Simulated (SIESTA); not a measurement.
The system is BaBrF.

```xyz
6
Lattice="4.5080 0.0000 0.0000 0.0000 4.5080 0.0000 0.0000 0.0000 7.4410" Properties=species:S:1:pos:R:3 pbc="T T T"
Ba    0.0000    2.2540    6.0190
Ba    2.2540    0.0000    1.4220
Br    0.0000    2.2540    2.6066
Br    2.2540    0.0000    4.8344
F     2.2540    2.2540    0.0000
F     0.0000    0.0000    0.0000
```

Base run:

```yaml
Program: SIESTA 5.4.2
Functional: PBEsol
Potentials_or_basis: PseudoDojo 0.4 standard (PBEsol files)
Basis: DZP (energy shift 0.003 Ry; two zetas on semicore shells; d shell added on Ba)
Grid_cutoff: 800 Ry
Energy_shift: 0.003 Ry
k_mesh: 6 × 6 × 4
Occupations: fermi-dirac, width 0.05 eV
Spin: no spin polarisation
```

Its results: band gap on the k mesh 5.08 eV, direct; pressure -0.8 GPa; largest force 0.026 eV/Å.

Question: The run is repeated on the same cell with these changes: functional from PBEsol to LDA; potentials or basis from PseudoDojo 0.4 standard (PBEsol files) to PseudoDojo 0.4 standard (LDA files). What comes out?

Answer: Band gap on the k mesh 4.99 eV, direct; pressure -3.0 GPa; largest force 0.151 eV/Å.

Caveats: this set's barium file shifts pressures by up to 1 GPa against other sets; spin-orbit coupling is left out, which moves the levels of the heavy elements; the basis of atomic orbitals isn't converged, which shifts pressures, moduli and gaps.

Not every run made on this cell is shown here.

Wall-clock times with 6 atoms in the input: LDA band structure, 1.7 min; PBEsol band structure, 1.8 min. They ran on one thread of Intel Xeon Platinum 8488C (Sapphire Rapids). Launch command of the longer: `siesta < BaBrF.fdf > BaBrF.out 2>&1`. This isn't a like-for-like benchmark. The hosts were shared, so the times are rough.
